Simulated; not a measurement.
All numbers below come from an electronic-structure code, DFT PBE, scalar-relativistic, plane waves, PAW. Cutoff 420 eV, Γ-centred meshes of about 0.25 Å⁻¹ or finer for metals and 0.3 Å⁻¹ for insulators (2π included), Gaussian smearing. No spin polarisation.

A search over trial structures of Mg2Ge gave this relaxed cell.

```
Mg Ge
1.0
     0.00000    3.21113    3.21113
     3.21113    0.00000    3.21113
     3.21113    3.21113    0.00000
Mg Ge
2 1
Direct
  0.25000 0.25000 0.25000
  0.75000 0.75000 0.75000
  0.50000 0.50000 0.50000
```

Q: Is this structure dynamically stable?

A: As far as tested, yes. The phonons on a 2×2×2 q mesh of the computed 3-atom cell show no imaginary mode. After random moves of the atoms it relaxes back. The optical modes at Γ run from 208 to 248 cm⁻¹ without the long-range field that lifts LO modes in polar insulators, and the highest mode on the mesh lies at 325 cm⁻¹. The cell is of the anti-fluorite type. Around Mg lie 4 Ge at 2.78 Å and 6 Mg at 3.21 Å; Ge is surrounded by 8 Mg at 2.78 Å. It has the structure into which a cell as deposited in COD relaxes.

Wall-clock times, where recorded: PBE cell relaxation (3 runs, 3 atoms), 21 to 26 s each on one thread; PBE phonon run, 4.7 min on 3 threads. They ran on Intel Xeon at 2.5 GHz (Skylake/Cascade Lake). This isn't a like-for-like benchmark. The hosts were shared, so the times are rough. The program was a development build.
